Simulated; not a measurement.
Does CdGa2Se4 in I-4 form from CdSe and Ga2Se3?

Plane-wave DFT with scalar-relativistic PAW potentials, cutoff 420 eV, Γ-centred meshes chosen by cell and gap, Gaussian smearing with energies taken to zero width. Every cell was relaxed (cell and atoms) in a run of its own, within the symmetry of its start. Functional: PBEsol.

The ternary relaxed to I-4, 7 atoms in the computed cell, a = 5.729 Å, c = 10.773 Å; sites (symmetry × multiplicity) Cd -4.. × 2, Ga -4.. × 2 + -4.. × 2, Se 1 × 8.

Total energies hold large constants for each element; a whole number of eV per atom of each element is taken off below, which cancels in a balanced reaction.

| compound | lowest structure computed | structures tried | V (Å³/atom) | gap on mesh (eV) | E (eV per formula unit, common shift removed) |
| --- | --- | --- | --- | --- | --- |
| CdGa2Se4 | I-4 | 1 | 25.26 | 1.37 | -5.4306 |
| CdSe | F-43m | 2 | 28.13 | 0.48 | -1.4099 |
| Ga2Se3 | Cc | 3 | 24.33 | 1.08 | -3.8257 |

**Question.** Balance the reaction and work out its energy at 0 K.

**Answer.** The balance is CdSe + Ga2Se3 → CdGa2Se4. ΔE = -0.195 eV per formula unit, -28 meV/atom, and the volume changes by -0.6 %. The ternary lies below these binaries, so it can form from them; whether it is stable also hangs on other ternaries and on other oxidation states, which this balance leaves out. Against the elements it is bound by 0.59 eV/atom, 21 times the size of this reaction energy: most of the binding is already in the binaries, and stability is decided by the small rest. A lower form of a binary that wasn't tried would raise the value, and a lower form of the ternary would lower it. This functional puts CdSe lowest in F-43m, which isn't its usual phase at room temperature.

Time and hardware: 6 timed runs behind this (inputs of 2 to 10 atoms) took 3.4 s to 4.6 min of wall time each (median 11 s), on 1 to 4 threads of various AMD EPYC, Arm Neoverse and Intel Xeon processors (where recorded). Launch command of the longest: `dft run input.yaml --threads 2 --pin off --max-ram 5120MiB --backend cpu --events-out ev --progress --plain --runs-dir out`. Some hosts were shared, so the times are rough. The program was a development build.
